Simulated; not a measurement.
EuO:

```
Eu O
1.0
     0.00000    2.57195    2.57195
     2.57195    0.00000    2.57195
     2.57195    2.57195    0.00000
Eu O
1 1
Direct
  0.00000 0.00000 0.00000
  0.50000 0.50000 0.50000
```

Base run:

```yaml
Program: an electronic-structure code
Functional: PBE
Potentials_or_basis: PseudoDojo 3+ lanthanides with PseudoDojo standard (PBE files)
Cutoff: 1143 eV
Density_cutoff: 4572 eV
k_mesh: 9 × 9 × 9
Occupations: fermi-dirac, width 0.05 eV
Spin: collinear spin, ferromagnetic start
Starting_moments: "[7.0, 0.0] μB"
```

Its results: band gap on the k mesh none (metal or under the smearing width); pressure -14.1 GPa; net moment 0.00 μB per cell.

Task: The run is repeated on the same cell with these changes: functional from PBE to rPW86-PBE; potentials or basis from PseudoDojo 3+ lanthanides with PseudoDojo standard (PBE files) to built-in PAW; cutoff from 1143 eV to 420 eV (not typed: the program's choice for these potentials); valence electrons from 17 to 23. What comes out?

Result: Band gap on the k mesh none (metal or under the smearing width); pressure -0.7 GPa; net moment 6.96 μB per cell; site moments Eu +6.60; O -0.05 μB.

Caveats: spin-orbit coupling is left out, which moves the levels of the heavy elements; the 4f electrons are frozen in the core as for a trivalent ion, so they carry no moment and show no levels, and Eu and Yb are often divalent (some runs); the starting moments weren't kept (some runs); a cell with one magnetic atom can't hold antiferromagnetic order, which such compounds often take (some runs); without U or exact exchange the f levels are misplaced, which can close gaps and shift moments and volumes (some runs); the PAW data sets come from PBE, with cores solved anew for the run's functional, which leaves a small shift of forces and pressure (some runs).

Wall times with 2 atoms in the input: rPW86-PBE band structure, 4.2 s; PBE band structure, 8.9 s. They ran on 2 threads of Arm Neoverse V2. Launch command: `dft run input.yaml --threads 2 --pin off --max-ram 5120MiB --backend cpu --events-out ev --progress --plain --runs-dir out`. The times give a sense of scale, and aren't a controlled comparison. The hosts were shared, and the program was a development build.
